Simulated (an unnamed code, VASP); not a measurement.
**Two plane-wave programs on Pd**

INCAR

```
ALGO     = Normal         # electronic algorithm
EDIFF    = 1E-7           # SCF threshold, eV
EDIFFG   = -0.01          # ionic threshold
ENCUT    = 600            # plane-wave cutoff, eV
GGA      = RE             # functional
IBRION   = 2              # ionic algorithm
ISIF     = 3              # what is computed and relaxed
ISMEAR   = -1             # smearing method
LASPH    = T              # aspherical terms in the spheres
LCHARG   = F              # write CHGCAR
LREAL    = F              # projectors in reciprocal space
LWAVE    = F              # write WAVECAR
NELM     = 60             # most SCF steps
NSW      = 60             # ionic steps
PREC     = Accurate       # precision mode
SIGMA    = 0.05           # smearing width, eV
```

File KPOINTS:

```
k-points
0
Gamma
  12 12 12
```

POSCAR

```
Pd
1.0
    0.0000000000      1.9465000000      1.9465000000
    1.9465000000      0.0000000000      1.9465000000
    1.9465000000      1.9465000000      0.0000000000
Pd
1
Direct
    0.0000000000      0.0000000000      0.0000000000
```

Contents of input.yaml:

```yaml
crystal:
  lattice:
    - [0.0, 1.9465, 1.9465]
    - [1.9465, 0.0, 1.9465]
    - [1.9465, 1.9465, 0.0]
  atoms:
    - { symbol: Pd, position: [0.0, 0.0, 0.0] }
hamiltonian:
  xc: revpbe
  pseudopotentials: { kind: paw }
kpoints:
  mp_grid: { grid: [12, 12, 12] }
scf:
  occupations: { method: fermi_dirac, width: 0.05 }
output:
  forces: true
  stress: true
relax:
  f_tol: 0.01
  max_steps: 40
  cell: { stress_tol: 0.05 }
```

Alike in both runs: task relaxation of cell and atoms; functional revPBE; k mesh 12 × 12 × 12; occupations fermi-dirac, width 0.05 eV; no spin polarisation.

```csv
,VASP,unnamed code
version,VASP 6.6.1,unnamed code
potentials or method,"VASP PAW PBE potentials, release 64 (Pd)",unnamed-code PAW
plane-wave cutoff (eV),600,420
valence electrons in the cell,10,18
```

|  | VASP | unnamed code | unnamed code less VASP |
| --- | --- | --- | --- |
| relaxed volume (Å³/atom) | 15.59 | 15.62 | +0.034 |
| relaxed cell length with the largest relative difference (Å) | 2.804 | 2.806 | +0.0021 |
| energy change over the relaxation (meV/atom) | -25 | -27 | -1.9 |

The two sets of potentials don't hold the same shells in valence.

Caveats: the PAW data sets were made with another functional, which shifts forces and pressure a little (VASP); the plane-wave basis is chosen anew once the cell has moved, so the energies of steps on either side of that aren't comparable (unnamed code); the PAW data sets come from PBE, with cores solved anew for the run's functional, which leaves a small shift of forces and pressure (unnamed code). revPBE gives volumes clearly too large for solids. Zero-point motion and thermal expansion aren't in these numbers.

Run times:

|  | VASP | unnamed code |
| --- | --- | --- |
| wall time | not given | 14 s |
| run on | 1 core | 2 threads |
| processor | AMD EPYC 7R13 (Zen 3) | Intel Xeon Platinum 8259CL (Skylake/Cascade Lake) |
| launch command | `mpirun -np 1 vasp_std > vasp.out` | `dft run input.yaml --threads 2 --pin off --max-ram 5632MiB --backend cpu --events-out ev --progress --plain --runs-dir out` |

Each run was timed once on a shared host, so it is rough. The unnamed code's time covers its whole relaxation, of 5 steps. The unnamed code was a development build.
